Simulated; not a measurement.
Compressing TiSeS: a fit and a missing row

TiSeS, P3m1, a = 3.417 Å, c = 5.746 Å. The structure is a Materials Project entry; whether it is the stable form wasn't checked. The program: PBE+D3(BJ), PAW, 420 eV, Γ-centred 12×12×8 mesh on 3 atoms, Gaussian smearing 0.10 eV; no spin polarisation. Shape and atoms are relaxed at each volume; pressure is positive in compression.

| V (Å³/atom) | P (GPa) |
| --- | --- |
| 17.047 | 7.81 |
| 17.628 | 5.14 |
| 18.209 | 2.98 |
| 18.790 | ? |
| 19.371 | 0.01 |
| 19.953 | -0.96 |
| 20.534 | -1.66 |
| 21.309 | -2.19 |

**Question.** Take V0 = 19.371 Å³/atom, count pressures from its P0 = 0.01 GPa, fit the third-order Birch–Murnaghan form to the other rows, and predict the missing pressure.

**Answer.** With the Eulerian strain f = ½[(V0/V)^(2/3) − 1] and y = (P − P0)/[3f(1 + 2f)^(5/2)], the form is the line y = B0 + 1.5 B0 (B0′ − 4) f. Rows (f, y): 0.04447, 47.2; 0.03244, 45.0; 0.02105, 42.4; -0.00977, 34.8; -0.01906, 32.2; -0.03079, 27.9. Means f = 0.006390, y = 38.250; Σ(Δf)² = 0.004635, ΣΔfΔy = 1.172; the slope is their ratio. y = 36.63 + 252.9 f GPa, so B0 = 36.6 GPa and B0′ = 4 + 2 × (252.9)/(3 × 36.63) = 8.60. At V = 18.790, f = 0.01025, y = 39.22 and P = 1.28 GPa. The run gave 1.28 GPa, the same to the digits shown. A B0′ outside 2 to 8 is unusual except in layered or molecular crystals, and here it hangs on few rows.

Wall time of the runs with 3 atoms in the input, where recorded: PBE+D3(BJ) cell relaxation, 34 s; PBE+D3(BJ) fixed-volume relaxation (7 runs), 86 s to 2.2 min each. They ran on one thread of Arm Neoverse V1. The times give a sense of scale, and aren't a controlled comparison. The hosts were shared with other jobs. The program was a development build.
